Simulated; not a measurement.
Si:

```
Si
1.0
    -1.62691    1.62691    1.32033
     1.62691   -1.62691    1.32033
     1.62691    1.62691   -1.32033
Si
1
Direct
  0.00000 0.00000 0.00000
```

This isn't the form of Si at room conditions, which is diamond.

```yaml
Program: an electronic-structure code
Task: relaxation of cell and atoms
Functional: HSE06
Potentials_or_basis: built-in PAW
Cutoff: "420 eV (not typed: the program's choice for these potentials)"
k_mesh: 7 × 7 × 7
Occupations: fermi-dirac, width 0.05 eV
Spin: no spin polarisation
```

At the start: volume 13.98 Å³/atom.

**Question.** Where does the relaxation end?

**Answer.** It ends after 8 steps and the volume is 14.26 Å³/atom (+2.0 %); space group I4/mmm (No. 139, to 0.05 Å).

Step by step:
```csv
step,energy change (eV),largest force (eV/Å),volume (Å³)
1,0.0000,0.0000,13.98
2,-0.0070,0.0000,14.18
3,-0.0087,0.0000,14.23
4,-0.0088,0.0000,14.14
5,-0.0096,0.0000,14.24
6,-0.0096,0.0000,14.26
7,-0.0096,0.0000,14.26
8,-0.0097,0.0000,14.26
```

Final structure:
```
Si
1.0
    -1.65894    1.65894    1.29578
     1.65894   -1.65894    1.29578
     1.65894    1.65894   -1.29578
Si
1
Cartesian
  0.0000 0.0000 0.0000
```

Caveat: the k mesh is coarse (spacing up to 0.44 Å⁻¹), so the values aren't converged, least of all with exact exchange; the plane-wave basis is chosen anew once the cell has moved, so the energies of steps on either side of that aren't comparable; the PAW data sets come from PBE, with cores solved anew for the run's functional, which leaves a small shift of forces and pressure.

Cost: the HSE06 cell relaxation behind this took 96 s of wall time on one NVIDIA H100 GPU, with 2 threads of AMD EPYC 7R13 (Zen 3). The host was shared with other jobs. The program was a development build.
